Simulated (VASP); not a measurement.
# FeSi2 in VASP: a series of runs, part 2 of 3

VASP 6.6.1. The steps go on from the part before.

**3. Single point, PBE (bulk in the cell of the (0 0 1) plane)**

INCAR reads:

```
SYSTEM = FeSi2
  ALGO = Normal
  EDIFF = 1E-7
  ENCUT = 520
  GGA = PE
  ISIF = 2
  ISMEAR = 0
  LASPH = .TRUE.
  LCHARG = .TRUE.
  LELF = .TRUE.
  LREAL = .FALSE.
  LVHAR = .TRUE.
  LWAVE = .FALSE.
  NBANDS = 15
  NELM = 100
  PREC = Accurate
  SIGMA = 0.1
```

KPOINTS reads:

```
k-points
0
G
  13 13 7
  0 0 0
```

POSCAR reads:

```
FeSi2
1.0
    2.7028444333      0.0000000000      0.0000000000
    0.0000000000      2.7028444333      0.0000000000
    0.0000000000      0.0000000000      5.1387435890
Fe Si
1 2
Direct
    0.0000000000      0.0000000000      0.0000000000
    0.5000000000      0.5000000000      0.2724008757
    0.5000000000      0.5000000000      0.7275991243
```

Potentials or basis: VASP PAW PBE potentials, release 64 (Fe, Si).

The run is started by

```console
> cat potpaw_PBE.64/Fe/POTCAR potpaw_PBE.64/Si/POTCAR > POTCAR
> mpirun -np 1 vasp_std > vasp.out
```

OUTCAR:

```text
SYSTEM = FeSi2
   EDIFF = 1E-7
   ENCUT = 520
   GGA = PE
   ISIF = 2
   ISMEAR = 0
   LASPH = .TRUE.
   LREAL = .FALSE.
   NELM = 100
   PREC = Accurate

 ion  position               nearest neighbor table
   1  0.000  0.000  0.000-   2 2.37   3 2.37   2 2.37   3 2.37   2 2.37   3 2.37   2 2.37   3 2.37

   2  0.500  0.500  0.272-   3 2.34   1 2.37   1 2.37   1 2.37   1 2.37   3 2.80
   3  0.500  0.500  0.728-   2 2.34   1 2.37   1 2.37   1 2.37   1 2.37   2 2.80

  LATTYP: Found a simple tetragonal cell.
 ALAT       =     2.7028444333
 C/A-ratio  =     1.9012354265

  Lattice vectors:

 A1 = (   2.7028444333,   0.0000000000,   0.0000000000)
 A2 = (   0.0000000000,   2.7028444333,   0.0000000000)
 A3 = (   0.0000000000,   0.0000000000,   5.1387435890)

Analysis of symmetry for initial positions (statically):
=====================================================================
 Subroutine PRICEL returns:
 Original cell was already a primitive cell.

 Routine SETGRP: Setting up the symmetry group for a
 simple tetragonal supercell.

 Subroutine GETGRP returns: Found 16 space group operations
 (whereof 16 operations were pure point group operations)
 out of a pool of 16 trial point group operations.

The static configuration has the point symmetry D_4h.

Analysis of symmetry for dynamics (positions and initial velocities):
=====================================================================
 Subroutine PRICEL returns:
 Original cell was already a primitive cell.

 Routine SETGRP: Setting up the symmetry group for a
 simple tetragonal supercell.

 Subroutine GETGRP returns: Found 16 space group operations
 (whereof 16 operations were pure point group operations)
 out of a pool of 16 trial point group operations.

The dynamic configuration has the point symmetry D_4h.

 Subroutine INISYM returns: Found 16 space group operations
 (whereof 16 operations are pure point group operations),
 and found     1 'primitive' translations

----------------------------------------------------------------------------------------

                                     Primitive cell

  volume of cell :      37.5404

  direct lattice vectors                    reciprocal lattice vectors
     2.702844433  0.000000000  0.000000000     0.369980598  0.000000000  0.000000000
     0.000000000  2.702844433  0.000000000     0.000000000  0.369980598  0.000000000
     0.000000000  0.000000000  5.138743589     0.000000000  0.000000000  0.194600097

  length of vectors
     2.702844433  2.702844433  5.138743589     0.369980598  0.369980598  0.194600097

  position of ions in fractional coordinates (direct lattice)
     0.000000000  0.000000000  0.000000000
     0.500000000  0.500000000  0.272400876
     0.500000000  0.500000000  0.727599124

  ion indices of the primitive-cell ions
   primitive index   ion index
                 1           1
                 2           2
                 3           3

----------------------------------------------------------------------------------------

 KPOINTS: k-points
[... 49 lines left out ...]
 [... further k-points ...]
   k-points           NKPTS =    112   k-points in BZ     NKDIM =    112   number of bands    NBANDS=     15
   number of dos      NEDOS =    301   number of ions     NIONS =      3
   total plane-waves  NPLWV =  16000
   dimension x,y,z NGX =    20 NGY =   20 NGZ =   40
   dimension x,y,z NGXF=    40 NGYF=   40 NGZF=   80
   ions per type =               1   2
   NGX,Y,Z   is equivalent  to a cutoff of  12.30, 12.30, 12.94 a.u.
   NGXF,Y,Z  is equivalent  to a cutoff of  24.60, 24.60, 25.88 a.u.
 SYSTEM =  FeSi2
   PREC   = accura    normal or accurate (medium, high low for compatibility)
   ISTART =      0    job   : 0-new  1-cont  2-samecut
   ICHARG =      2    charge: 1-file 2-atom 10-const
   ISPIN  =      1    spin polarized calculation?
   LNONCOLLINEAR =      F non collinear calculations
   LSORBIT =      F    spin-orbit coupling
   LASPH  =      T    aspherical Exc in radial PAW
   ENCUT  =  520.0 eV  38.22 Ry    6.18 a.u.   5.03  5.03  9.55*2*pi/ulx,y,z
   NELM   =    100;   NELMIN=  2; NELMDL= -5     # of ELM steps
   EDIFF  = 0.1E-06   stopping-criterion for ELM
   LREAL  =      F    real-space projection
   EDIFFG = 0.1E-05   stopping-criterion for IOM
   NSW    =      0    number of steps for IOM
   IBRION =     -1    ionic relax: 0-MD 1-quasi-New 2-CG
   NFREE  =      0    steps in history (QN), initial steepest desc. (CG)
   ISIF   =      2    stress and relaxation
   ISYM   =      2    0-nonsym 1-usesym 2-fastsym
   POTIM  = 0.5000    time-step for ionic-motion
   TEBEG  =    0.0;   TEEND  =   0.0 temperature during run
   PSTRESS=    0.0 pullay stress
   NELECT =      16.0000    total number of electrons
   NUPDOWN=      -1.0000    fix difference up-down
   EMIN   =  10.00;   EMAX   =-10.00  energy-range for DOS
   EFERMI =   0.00;   METHOD = LEGACY
   ISMEAR =     0;   SIGMA  =   0.10  broadening in eV -4-tet -1-fermi 0-gaus
   EFERMI_NEDOS =   21; number of points for ismear=-14 and -15
   IALGO  =     38    algorithm
   IMIX   =      4    mixing-type and parameters
     AMIX     =   0.40;   BMIX     =  1.00
     AMIX_MAG =   1.60;   BMIX_MAG =  1.00
  volume/ion in A,a.u.               =      12.51        84.45
  Fermi-wavevector in a.u.,A,eV,Ry     =   1.232013  2.328166 20.651671  1.517855
  Thomas-Fermi vector in A             =   2.366799
   LORBIT       =      0    0 simple, 1 ext, 2 COOP (PROOUT), +10 PAW based schemes
   GGA     = PE    functional components
   LHFCALC =     F    Hartree Fock is set to
   AEXX    =    0.0000 exact exchange contribution
   IVDW    =     0    specifies the selected vdW correction
   LEPSILON=     F    determine dielectric tensor
   LRPA    =     F    only Hartree local field effects (RPA)
 non-spin polarized calculation
 Gauss-broadening in eV      SIGMA  =   0.10
  energy-cutoff  :      520.00
  volume of cell :       37.54
 maximum number of plane-waves:      1023
   NGX = 11   NGY = 11   NGZ = 19

 number of electron      15.9999995 magnetization

 Free energy of the ion-electron system (eV)
  ---------------------------------------------------
  ext. energy  EPLUGINS =         0.00000000
  ---------------------------------------------------
  free energy    TOTEN  =       -20.25402899 eV

  energy without entropy =      -20.24855136  energy(sigma->0) =      -20.25129017

 E-fermi :   9.8192     XC(G=0): -11.9156

 val. band max:        9.8108379018   @ k =   0.3077   0.2308   0.0000
 cond. band min:       9.8250299643   @ k =   0.3846   0.3846   0.2857
 fundamental gap:      0.0141920625
 Fermi energy:         9.8192059088

 k-point     1 :       0.0000    0.0000    0.0000
  band No.  band energies     occupation
      1      -4.0238      2.00000
      2       0.7050      2.00000
      3       1.9437      2.00000
      4       6.3661      2.00000
      5       8.2117      2.00000
      6       8.3399      2.00000
      7       8.3399      2.00000
      8       9.1593      2.00000
      9      14.2479      0.00000
     10      14.2479      0.00000
     11      16.3319      0.00000
     12      16.8811      0.00000
     13      17.7033      0.00000
     14      17.9703      0.00000
[... 401 lines left out ...]
      2       3.7441      2.00000
      3       4.4265      2.00000
      4       5.3716      2.00000
      5       5.8392      2.00000
      6       7.1094      2.00000
      7       8.1177      2.00000
      8       9.6572      1.97800
      9       9.9801      0.02285
     10      11.6303      0.00000
     11      11.9988      0.00000
     12      13.7842      0.00000
     13      13.9803      0.00000
     14      15.0771      0.00000
     15      16.5721      0.00000

 [... further k-points ...]

------------------------ aborting loop because EDIFF is reached ----------------------------------------

  FORCE on cell =-STRESS in cart. coord.  units (eV):
  Direction    XX          YY          ZZ          XY          YZ          ZX
  --------------------------------------------------------------------------------------
  -------------------------------------------------------------------------------------
  Total        0.0218621      0.0218621      0.0185108      0.0000000      0.0000000      0.0000000
  in kB        0.9330457      0.9330457      0.7900183      0.0000000      0.0000000      0.0000000
  external PRESSURE =       0.8853699 kB  Pullay stress =       0.0000000 kB

 VOLUME and BASIS-vectors are now :
 -----------------------------------------------------------------------------
  energy-cutoff  :      520.00
  volume of cell :       37.54
      direct lattice vectors                 reciprocal lattice vectors
     2.702844433  0.000000000  0.000000000     0.369980598  0.000000000  0.000000000
     0.000000000  2.702844433  0.000000000     0.000000000  0.369980598  0.000000000
     0.000000000  0.000000000  5.138743589     0.000000000  0.000000000  0.194600097

 POSITION                                       TOTAL-FORCE (eV/Angst)
 -----------------------------------------------------------------------------------
      0.00000      0.00000      0.00000        -0.000000     -0.000000      0.000000
      1.35142      1.35142      1.39980         0.000000      0.000000      0.007392
      1.35142      1.35142      3.73895        -0.000000     -0.000000     -0.007392
 -----------------------------------------------------------------------------------
    total drift:                               -0.000000      0.000000     -0.000000

  FREE ENERGIE OF THE ION-ELECTRON SYSTEM (eV)
  ---------------------------------------------------
  free  energy   TOTEN  =       -20.2540289893 eV

  energy  without entropy=      -20.2485513571  energy(sigma->0) =      -20.25129017
```

OSZICAR:

```text
N       E                     dE             d eps       ncg     rms          rms(c)
DAV:   1     0.577332187310E+02    0.57733E+02   -0.69828E+03  3400   0.107E+03
DAV:   2    -0.185942300704E+02   -0.76327E+02   -0.67046E+02  3535   0.201E+02
DAV:   3    -0.218519778140E+02   -0.32577E+01   -0.31473E+01  4517   0.461E+01
DAV:   4    -0.219184496164E+02   -0.66472E-01   -0.66399E-01  3817   0.627E+00
DAV:   5    -0.219201456406E+02   -0.16960E-02   -0.16958E-02  4594   0.110E+00    0.165E+01
DAV:   6    -0.253815268234E+02   -0.34614E+01   -0.16072E+01  4203   0.984E+01    0.207E+01
DAV:   7    -0.203477675204E+02    0.50338E+01   -0.14343E+01  4459   0.859E+01    0.450E+00
DAV:   8    -0.202835354721E+02    0.64232E-01   -0.60676E-01  4136   0.630E+00    0.185E+00
DAV:   9    -0.202550570546E+02    0.28478E-01   -0.62181E-02  4437   0.503E+00    0.658E-01
DAV:  10    -0.202541044810E+02    0.95257E-03   -0.49841E-03  4825   0.820E-01    0.144E-01
DAV:  11    -0.202540329749E+02    0.71506E-04   -0.34083E-04  4583   0.375E-01    0.656E-02
DAV:  12    -0.202540292846E+02    0.36902E-05   -0.19163E-05  5113   0.661E-02    0.116E-02
DAV:  13    -0.202540287823E+02    0.50229E-06   -0.83331E-07  4978   0.109E-02    0.454E-03
DAV:  14    -0.202540289799E+02   -0.19757E-06   -0.26481E-07  3878   0.835E-03    0.116E-03
DAV:  15    -0.202540289893E+02   -0.94295E-08   -0.12190E-08  2198   0.137E-03
   1 F= -.20254029E+02 E0= -.20251290E+02  d E =-.547763E-02
```

stdout:

```text
POSCAR found type information on POSCAR FeSi
 POSCAR found :  2 types and       3 ions
 scaLAPACK will be used
 LDA part: xc-table for (Slater+PW92), standard interpolation
 POSCAR, INCAR and KPOINTS ok, starting setup
 FFT: planning ... GRIDC
 FFT: planning ... GRID_SOFT
 FFT: planning ... GRID
 WAVECAR not read
 entering main loop
```

Wall time 26 s (1 thread of AMD EPYC 9R45 (Zen 5), shared host); peak memory 0.16 GiB.

What came out:

```yaml
Free_energy: -20.2540 eV
Pressure: 0.1 GPa
Largest_force: 0.007 eV/Å
Band_gap_on_the_k_mesh: none (metal or under the smearing width)
```

Forces in eV/Å, atoms in the order of the input:
```
Fe   0.000  0.000  0.000
Si   0.000  0.000  0.007
Si   0.000  0.000 -0.007
```

Levels at points of the mesh, in eV from the Fermi level:
```
           k point  band 4  band 5  band 6  band 7  band 8  band 9  band 10  band 11  band 12  band 13
(0.00, 0.00, 0.00)   -3.45   -1.61   -1.48   -1.48   -0.66    4.43     4.43     6.51     7.06     7.88
```

Spin polarisation is off, so any magnetic state and its effect on volume and gap are missing.

(Continued in part 3 of 3.)
